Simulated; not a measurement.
A crystal relaxed with r2SCAN in a PAW code has space group I2_12_12_1 (No. 24) and a = 4.446 Å, b = 4.772 Å, c = 7.024 Å.

| atom | site | x | y | z |
| --- | --- | --- | --- | --- |
| P | 4c | 0.5000 | 0.7500 | 0.8609 |
| Xx | 4a | 0.6446 | 0.0000 | 0.7500 |
| O | 4b | 0.2500 | 0.8754 | 0.0000 |

r2SCAN gives an indirect gap of 5.81 eV, from X to Γ; the least direct gap is 6.28 eV at Γ. HSE06 gives an indirect gap of 6.74 eV, from X to Γ; the least direct gap is 7.25 eV at Γ. PBE gives an indirect gap of 5.25 eV, from X to Γ; the least direct gap is 5.71 eV at Γ. Meshes: r2SCAN 8×8×8, HSE06 4×4×4, PBE 8×8×8. r2SCAN's ε∞ is 2.8, 3.3 and 3.0 along x, y and z.

Task: Which element is Xx?
A. N
B. Bi
C. Sb
D. As

Result: A. Xx is N: a 6-atom cell of PNO (I2_12_12_1) from a materials database. P has 2 N at 1.56 Å and 2 O at 1.60 Å; N has 2 P at 1.56 Å; O has 2 P at 1.60 Å.

The values are computed, spin-unpolarised, and not measurements.

The meshes of the hybrids are coarse, so their gaps aren't converged to the digits shown.

Cost: 8 timed runs behind this (inputs of 6 atoms) took 5.5 to 76 s of wall time each (median 26 s), on 4 threads of Arm Neoverse V2. Among them: PBE band structure, 6.8 s; r2SCAN relaxation, 56 s. The times give a sense of scale, and aren't a controlled comparison. The hosts were shared, and the program was a development build.
